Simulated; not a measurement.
# LaMg: one input, then a changed one

The cell is the one relaxed in the Materials Project (mp-1104), not relaxed further here; entries there can be hypothetical. The listed cell was then made from it by scaling, straining or moving an atom.

First run: DFT, PBEsol, all-electron PAW with datasets made for the crystal, scalar-relativistic.

Command: `dft run input.yaml --threads 1 --pin off --max-ram 2048MiB --backend cpu --events-out ev --progress --plain --runs-dir out` The run took about 7.3 s on 1 thread of a shared machine.

```yaml
crystal:
  lattice:
    - [3.9100882839, 0.0, 0.0]
    - [0.0, 3.9100882839, 0.0]
    - [0.0, 0.0, 3.9100882839]
  atoms:
    - { symbol: La, position: [0.5, 0.5, 0.5] }
    - { symbol: Mg, position: [0.0, 0.0, 0.0] }
kpoints:
  mp_grid: { grid: [8, 8, 8] }
scf:
  occupations: { method: fermi_dirac, width: 0.08 }
hamiltonian:
  xc: pbesol
  pseudopotentials: { kind: all_electron, datasets: crystal }
output:
  forces: true
  stress: true
  eigenvalues: true
  efg: { contact_densities: true }
```

Result: converged; pressure 0.10 GPa; 7 SCF iterations.

No spin–orbit coupling, which matters for the heavy atoms here.

The input is then changed:

```diff
@@ -11,4 +11,5 @@
 scf:
   occupations: { method: fermi_dirac, width: 0.08 }
+  algorithm: direct_min
 hamiltonian:
   xc: pbesol
```

Q: Predict the outcome of the changed run.

A: It was refused before any iteration. The program says:
```
Error: hamiltonian.pseudopotentials.datasets: crystal, beside a feature not held to (scf.algorithm: direct_min / scf.convergence.dm_fallback; scf.algorithm: direct_min) — the datasets of this kind: all_electron run are made for its crystal, and no such run has been held to what stands beside, or a reason given rules it out; change each as told or leave it out, or set another kind (and leave the keys of all_electron out)
```
